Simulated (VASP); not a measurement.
**NbRh under changes of volume**

One of the cells (15.306 Å³/atom); the others are scaled copies at fixed shape and fractional positions:

```xyz
2
Lattice="2.8365 0.0000 0.0000 0.0000 2.8365 0.0000 0.0000 0.0000 3.8048" Properties=species:S:1:pos:R:3 pbc="T T T"
Rh    1.4183    1.4183    1.9024
Nb    2.8365    0.0000    0.0000
```

```yaml
Program: VASP 6.6.1
Functional: PBEsol
Potentials_or_basis: VASP PAW PBE potentials, release 64 (Rh_pv, Nb_sv)
Cutoff: 520 eV
k_mesh: 8 × 8 × 6
Occupations: fermi-dirac, width 0.05 eV
Spin: no spin polarisation
```

```csv
volume (Å³/atom),energy over the lowest point (meV/atom),pressure (GPa)
14.694,20.55,11.0
15.000,5.08,5.2
15.306,0.00,0.1
15.613,?,?
15.919,16.94,-8.7
```

What does the run at 15.613 Å³/atom give?

Energy over the lowest point 4.28 meV/atom; pressure -4.6 GPa.

Worked out: A Birch-Murnaghan fit of order 2 (a polynomial in V^(-2/3)) to the other rows has its minimum at 15.32 Å³/atom with B0 = V·E''(V) = 244 GPa at fixed shape and positions, which overstates the stiffness. It gives 4.24 meV/atom at 15.613 Å³/atom, against the run's 4.28, and -dE/dV = -4.5 GPa, against -4.6.

Energies are extrapolated to zero smearing.

Caveats: the PAW data sets were made with another functional, which shifts forces and pressure a little.

Run times: 5 timed runs behind this (PBEsol equation of state; inputs of 2 atoms) needed 19 to 28 s of wall time each (median 24 s), on one MPI rank of Intel Xeon Platinum 8488C (Sapphire Rapids). Launch command: `mpirun -np 1 vasp_std > vasp.out`. The hosts were shared with other jobs, which can slow a run.
